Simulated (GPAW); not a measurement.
Crystal: TiC.

```xyz
2
Lattice="0.0000 2.1657 2.1657 2.1657 0.0000 2.1657 2.1657 2.1657 0.0000" Properties=species:S:1:pos:R:3 pbc="T T T"
Ti    0.0000    0.0000    0.0000
C     2.1657    2.1657    2.1657
```

The cell is a database's computed one.

| Property | Result |
| --- | --- |
| Program | GPAW 26.7.0 |
| Task | relaxation of cell and atoms |
| Functional | PBEsol |
| Dispersion | D3 |
| Potentials or basis | PAW data sets generated in the run's folder for this functional |
| Cutoff | 800 eV |
| Basis | pw |
| k mesh | 11 × 11 × 11 |
| Occupations | fermi-dirac, width 0.05 eV |
| Spin | no spin polarisation |

At the start: pressure -9.9 GPa; volume 10.16 Å³/atom.

Where does the relaxation end?

Over 3 steps the energy falls by 10.9 meV/atom and the volume is 9.76 Å³/atom (-3.9 %); space group Fm-3m (No. 225, to 0.05 Å).

The path:
| step | energy change (eV) | largest force (eV/Å) | pressure (GPa) | volume (Å³) |
| --- | --- | --- | --- | --- |
| 1 | 0.0000 | 0.0000 | -9.89 | 20.32 |
| 2 | -0.0131 | 0.0000 | -6.62 | 20.04 |
| 3 | -0.0218 | 0.0000 | 0.28 | 19.53 |

Final structure:
```
CELL_PARAMETERS angstrom
0.00000 2.13732 2.13732
2.13732 0.00000 2.13732
2.13732 2.13732 0.00000
ATOMIC_POSITIONS crystal
Ti 0.00000 0.00000 0.00000
C 0.50000 0.50000 0.50000
```

Caveat: the real-space grid changes only in steps as the cell moves; pairwise dispersion overbinds metals, which lowers pressure and volume.

Cost: the PBEsol+D3 cell relaxation behind this (2 atoms in its input) took 48 s (wall time) on one thread of Arm Neoverse V1. The host was shared, so the time is rough.
